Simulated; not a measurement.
An input (plane waves, PAW) for LaIrGe₃ that has something wrong with it:

```yaml
crystal:
  lattice:
    - [-2.2377654686, 2.2377654686, 5.0822136243]
    - [2.2377654686, -2.2377654686, 5.0822136243]
    - [2.2377654686, 2.2377654686, -5.0822136243]
  atoms:
    - { symbol: Ge, position: [0.3425241469, 0.8425241469, 0.5] }
    - { symbol: Ge, position: [0.8425241469, 0.3425241469, 0.5] }
    - { symbol: Ge, position: [0.00055788, 0.00055788, 0.0] }
    - { symbol: Ir, position: [0.2385809039, 0.2385809039, 0.0] }
    - { symbol: La, position: [0.5788504121, 0.5788504121, 0.0] }
basis:
  ecutwfc: 420
  ecutrho_ratio: 2
kpoints:
  mp_grid: { grid: [10, 10, 10] }
hamiltonian:
  xc: pbe
scf:
  occupations: { method: gaussian, width: 0.05 }
  max_iter: 100
output:
  forces: true
  stress: true
magnetization:
  noncollinear: true
  spin_orbit: true
```

Launched as:
```sh
dft run input.yaml --threads 4 --pin off --max-ram 7168MiB --backend cpu --events-out ev --progress --plain --runs-dir out
```

Task: What is wrong with it?

Result: A density cutoff of only 2 times the waves' cutoff, where the density, a product of two waves, needs 4 times. Against the sound input: basis.ecutrho_ratio: 4 → 2 (the cap on iterations is only a precaution).

What the program printed:

```
Warning: basis.ecutrho_ratio = 2 (ecutrho = 840 eV) is below the records' recommended 1680 eV
```

SCF trace (energy estimate counted from the last row):
```
iteration   ΔE (eV)  density residual (eV)  M (μB)
        1    -1.696                 1.45e1  0.00e0
        2    -0.378                 1.49e0  0.00e0
        3    -0.199                7.63e-1  0.00e0
        4    -0.006                2.41e-2  0.00e0
        5  -6.5e-04                4.50e-3  0.00e0
        6  -1.4e-04                6.29e-4  0.00e0
        7   1.1e-05                1.44e-4  0.00e0
        8   6.3e-05                1.19e-5  0.00e0
        9     0.000                6.39e-7  0.00e0
       10     0.000                4.79e-8  0.00e0
```

```
SCF 1 converged in 10 iterations: F = -31111.496778 eV  dr2 = 4.79e-8
SCF converged after 10 iterations
Magnetization: |M| = 0.0000 μB,  M = (+0.0000, +0.0000, +0.0000) μB
Absolute magnetization: 0.0000 μB (∫|m|)
  site 0: m = (+0.0000, +0.0000, +0.0000) μB, |m| = 0.0000 μB  (R = 1.02 Å)
  site 1: m = (+0.0000, +0.0000, +0.0000) μB, |m| = 0.0000 μB  (R = 1.02 Å)
  site 2: m = (+0.0000, +0.0000, +0.0000) μB, |m| = 0.0000 μB  (R = 1.00 Å)
  site 3: m = (+0.0000, +0.0000, +0.0000) μB, |m| = 0.0000 μB  (R = 1.00 Å)
  site 4: m = (+0.0000, +0.0000, +0.0000) μB, |m| = 0.0000 μB  (R = 1.35 Å)
Free energy (F): -31111.496778 eV
E sigma→0 (E₀):  -31111.495831 eV
Entropy (-TS):   -0.001894 eV (-0.379 meV/atom)
Fermi energy:    13.795075 eV
--- Forces (eV/Å), atoms counted from 1 ---
  atom   1  Ge     0.00000000     0.00000000     0.01692818
  atom   2  Ge     0.00000000     0.00000000     0.01692818
  atom   3  Ge     0.00000000     0.00000000    -0.03340320
  atom   4  Ir     0.00000000     0.00000000    -0.00025464
  atom   5  La     0.00000000     0.00000000    -0.00017221
--- Stress (GPa, compression-positive) ---
        0.693147       0.000000       0.000000
        0.000000       0.693147       0.000000
        0.000000       0.000000       0.764778
  P = ⅓ Tr σ = 0.7170 GPa (7.170 kbar)
settings of this run that can trade accuracy for cost: basis.ecutrho_ratio < 4. Do not mix this run's numbers with those of runs without the same settings; the input reference describes each key
```

The run converged all the same; its warnings (cutoff below recommended) point to the fault. Its energy lies -16 meV/atom from the sound one. It ran for 64 s on 4 threads of Arm Neoverse V2, with other jobs on the host, peak memory 2 GiB. The run before the change (PBE with spin–orbit coupling, 420 eV, 10×10×10 mesh) gave:

```tsv
run	P (GPa)	gap on the mesh (eV)	cell moment (μB)	largest force component (eV/Å)
sound	0.0	metal	0.00 (no moment typed)	0.002
spoiled	0.7	metal	0.00 (no moment typed)	0.033
```

The chain of runs began from a structure of the Materials Project database, expanded in volume; all values here are this work's own. Such entries can be computed or ordered models and not known phases.
